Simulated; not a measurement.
WO3: do the settings matter for the field gradients?

This input was run with an electronic-structure code:

```yaml
crystal:
  lattice:
    - [5.23658196, 0.0, 0.0]
    - [0.0, 5.23658196, 0.0]
    - [0.0, 0.0, 7.89915727]
  atoms:
    - { symbol: W, position: [0.0, 0.5, 0.21665774] }
    - { symbol: W, position: [0.0, 0.5, 0.71665774] }
    - { symbol: W, position: [0.5, 0.0, 0.28334226] }
    - { symbol: W, position: [0.5, 0.0, 0.78334226] }
    - { symbol: O, position: [0.29704974, 0.29704974, 0.75] }
    - { symbol: O, position: [0.79704974, 0.79704974, 0.25] }
    - { symbol: O, position: [0.29704974, 0.70295026, 0.25] }
    - { symbol: O, position: [0.20295026, 0.20295026, 0.25] }
    - { symbol: O, position: [0.79704974, 0.20295026, 0.75] }
    - { symbol: O, position: [0.70295026, 0.70295026, 0.75] }
    - { symbol: O, position: [0.20295026, 0.79704974, 0.75] }
    - { symbol: O, position: [0.70295026, 0.29704974, 0.25] }
    - { symbol: O, position: [0.0, 0.5, 0.99419025] }
    - { symbol: O, position: [0.5, 0.0, 0.50580975] }
    - { symbol: O, position: [0.0, 0.5, 0.49419025] }
    - { symbol: O, position: [0.5, 0.0, 0.00580975] }
kpoints:
  mp_grid: { grid: [1, 1, 1] }
scf:
  occupations: { method: fermi_dirac, width: 0.02 }
  mixing: { preconditioner: resta }
  initial_density: { chi_scale: 0.0 }
hamiltonian:
  xc: pbe
  pseudopotentials: { kind: paw }
output:
  forces: true
  stress: true
  populations: true
  efg: { quadrupole_moments_barn: { O: -0.02558 }, contact_densities: true }
```

It converged. Of its output the block on the nuclei alone is shown, without the SCF iterations, energies, forces and stress (one atom of each set):

```
--- PAW observables at the nuclei: V_zz in 10²¹ V/m², potentials from the cell's mean, atoms counted from 1 ---
  atom   1  W  V_zz =   +10.320505   η = 0.0000   by run symmetry: allowed
            electrostatic potential = -14799.399848 V   contact ρ = 8822147.080329 e/Å³
  atom   5  O  V_zz =    -6.754877   η = 0.8623   by run symmetry: allowed   C_q = +4.1780 MHz
            electrostatic potential = -624.416361 V   contact ρ = 2154.312814 e/Å³
  atom  13  O  V_zz =    -1.555891   η = 0.0000   by run symmetry: allowed   C_q = +0.9624 MHz
            electrostatic potential = -623.186632 V   contact ρ = 2157.899930 e/Å³
```

Task: Can these gradients be trusted, and how do they compare with a run on standard settings?

Result: Not as converged values. Against the standard input the change is `kpoints.mp_grid.grid`: [4, 4, 3] → [1, 1, 1]; `scf.mixing.preconditioner`: not typed → resta; `scf.initial_density.chi_scale`: not typed → 0.0. A site carries the number of its first atom; V_zz in 10²¹ V/m².

| site | V_zz standard | η standard | V_zz here | η here |
| --- | --- | --- | --- | --- |
| W | 18.31 | 0.00 | 10.32 | 0.00 |
| O5 | 4.51 | 0.46 | -6.75 | 0.86 |
| O13 | 1.76 | 0.00 | -1.56 | 0.00 |

The largest change of V_zz along a kept axis is on W, from 18.31 to 10.32. In per cent, |V_zz| changes by -44 on W (all sites that start above 0.5, bar those whose gradient vanishes or changes sign or whose main axis turns by over 40°). V_zz changes sign on O13 (same axis). On O5 the largest principal value lies along another axis in the second run, so the two V_zz can't be compared directly. At these positions the changed run has forces up to 1.1 eV/Å, so its atoms aren't at their own equilibrium. Its pressure is 10 GPa, against 4 GPa in the reference run. SCF iterations: 8 and 12. In the changed run the k-mesh is coarser than the standard one, so its values aren't converged ones.

On the reference run: Without spin–orbit coupling the gradients at and beside W can be off by some per cent, at some sites by more.

Run times: of two timed runs behind this (inputs of 16 atoms), the shorter needed 4.3 s of wall time and the longer 19 s, on one thread of Arm Neoverse V1. Launch command: `dft run input.yaml --threads 1 --pin off --max-ram 2560MiB --backend cpu --events-out ev --progress --plain --runs-dir out`. The hosts were shared, so the times are rough. The program was a development build.
